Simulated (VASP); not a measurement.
Crystal: IrO2.

```
Ir O
1.0
     4.87572    0.00000    0.00000
     0.00000    4.87572    0.00000
     0.00000    0.00000    4.87572
Ir O
4 8
Direct
  0.50000 0.50000 0.00000
  0.50000 0.00000 0.50000
  0.00000 0.50000 0.50000
  0.00000 0.00000 0.00000
  0.15040 0.84960 0.34960
  0.84960 0.34960 0.15040
  0.34960 0.15040 0.84960
  0.65040 0.65040 0.65040
  0.84960 0.15040 0.65040
  0.15040 0.65040 0.84960
  0.65040 0.84960 0.15040
  0.34960 0.34960 0.34960
```

Measurements of this composition are mostly on another form, of space group No. 136.

Base run:

```yaml
Program: VASP 6.6.1
Functional: PBEsol
Potentials_or_basis: VASP PAW PBE potentials, release 64 (Ir, O)
Cutoff: 700 eV
k_mesh: 6 × 6 × 6
Occupations: gaussian, width 0.1 eV
Spin: no spin polarisation
```

Its results: band gap on the k mesh none (metal or under the smearing width); pressure -0.1 GPa.

Task: After a change of settings the same cell gave: band gap on the k mesh none (metal or under the smearing width); pressure -0.6 GPa. Which change was it?
A. cutoff from 700 eV to 520 eV; k mesh from 6 × 6 × 6 to 10 × 10 × 10
B. potentials or basis from VASP PAW PBE potentials, release 64 (Ir, O) to VASP PAW PBE potentials, release 64 (Ir, O_h); cutoff from 700 eV to 900 eV
C. cutoff from 700 eV to 520 eV; occupations from gaussian, width 0.1 eV to gaussian, width 0.5 eV

Result: B.

Caveats: the PAW data sets were made with another functional, which shifts forces and pressure a little; the cutoff is under 1.25 times the usual one of these potentials, so pressure, stress and relaxed cells hold a basis-set (Pulay) error (some runs).

Cost: 4 timed runs behind this (PBEsol single point; inputs of 12 atoms) took 66 s to 3 min of wall time each, on one MPI rank of Intel Xeon 6975P-C (Granite Rapids). Launch command: `mpirun -np 1 vasp_std > vasp.out`. The hosts were shared, so the times are rough.
